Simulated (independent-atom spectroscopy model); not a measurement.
**Ion backscattering of Nb₆C₅**

Material: Nb₆C₅, density 7.77 g/cm³ (from a cell in the Crystallography Open Database). Calculated for a thin film: kinematic factor at the mean atomic weight, Rutherford cross section in the laboratory frame with L'Ecuyer screening, area = atoms × cross section. Energy loss, isotope splitting and nuclear resonances are left out, resolution is ideal, and atoms about as light as the ion give no peak.

Conditions: 2 MeV ⁴He ions, scattering angle 170°.

```
energy (keV)  assignment  relative intensity  kinematic factor  cross section (b/sr)
         505           C                 1.4            0.2526                0.0375
        1685          Nb               100.0            0.8427                  2.19
```

Problem. How do the shares of the listed intensity compare with the atomic fractions?

Solution. Nb: 98.6 % of the intensity, 54.5 % of the atoms; C: 1.4 % of the intensity, 45.5 % of the atoms. The Rutherford cross section grows roughly as Z².
